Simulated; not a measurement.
Crystal: CuO.

```
Cu O
1.0
     4.16094    0.00000    0.00000
     0.00000    4.16094    0.00000
     0.00000    0.00000    3.88764
Cu O
3 3
Direct
  0.50000 0.00000 0.50000
  0.00000 0.50000 0.50000
  0.00000 0.00000 0.00000
  0.00000 0.00000 0.50000
  0.50000 0.00000 0.00000
  0.00000 0.50000 0.00000
```

Measurements of this composition are mostly on another form, of space group No. 15.

Base run:

- Program: an electronic-structure code
- Functional: revPBE
- Potentials or basis: built-in PAW
- Cutoff: 420 eV (not typed: the program's choice for these potentials)
- k mesh: 7 × 7 × 7
- Occupations: fermi-dirac, width 0.05 eV
- Spin: no spin polarisation

Its results: band gap on the k mesh none (metal or under the smearing width); pressure 5.3 GPa.

The run is repeated on the same cell with these changes: functional from revPBE to PBE. What comes out?

Band gap on the k mesh none (metal or under the smearing width); pressure 1.8 GPa.

PBE binds more tightly than revPBE, so the same cell stands under less pressure.

Caveats: an odd number of electrons without spin polarisation forces a metal; a magnetic or distorted state may lie lower; the run has no spin polarisation; semilocal functionals often make such compounds metallic where correlation or magnetic order opens a gap, which also shifts bond lengths; the PAW data sets come from PBE, with cores solved anew for the run's functional, which leaves a small shift of forces and pressure (some runs).

Run times: two timed runs behind this (inputs of 6 atoms) took 12 s of wall time each, on 2 threads of Arm Neoverse V2. Launch command: `dft run input.yaml --threads 2 --pin off --max-ram 5632MiB --backend cpu --events-out ev --progress --plain --runs-dir out`. The hosts were shared, so the times are rough. The program was a development build.
